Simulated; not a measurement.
Bi₂SO₂ at several levels of theory

One geometry, relaxed with PBE, and single points on it; plane waves with PAW potentials, scalar-relativistic unless the row names spin-orbit coupling. No spin polarisation. Meshes are on the primitive cell of 10 atoms. Gaps are the least over mesh and band path; pressure is positive in compression. Smearing is Gaussian, 0.02 eV.

```
Bi S O
1.0
     3.98181    0.00000    0.00000
     0.00000   12.08200    0.00000
     0.00000    0.00000    3.88598
Bi S O
4 2 4
Direct
  0.36897 0.85552 0.50000
  0.63103 0.14448 0.50000
  0.86897 0.64448 0.00000
  0.13103 0.35552 0.00000
  0.00000 0.00000 0.00000
  0.50000 0.50000 0.50000
  0.40466 0.74772 0.00000
  0.59534 0.25228 0.00000
  0.90466 0.75228 0.50000
  0.09534 0.24772 0.50000
```

```csv
level,cutoff (eV),k mesh,gap (eV),pressure (GPa),rough cost with bands (core-min)
PBE,420,8×4×8,0.89,0.0,5
```

Task: What do r2SCAN, PBE with spin-orbit coupling, LDA give on the same cell?

Result:
| level | cutoff (eV) | k mesh | gap (eV) | pressure (GPa) | rough cost with bands (core-min) |
| --- | --- | --- | --- | --- | --- |
| r2SCAN | 500 | 8×4×8 | 1.22 | -3.1 | 9 |
| PBE with spin-orbit coupling | 420 | 8×4×8 | 0.63 | 0.6 | 19 |
| LDA | 420 | 8×4×8 | 0.78 | -6.8 | 6 |

Spin-orbit coupling is left out except in a row that names it, which matters for the bands of heavy elements.

Hardware used for the timed runs behind this: 2 threads of Arm Neoverse V2. The hosts were shared with other jobs. The program was a development build.
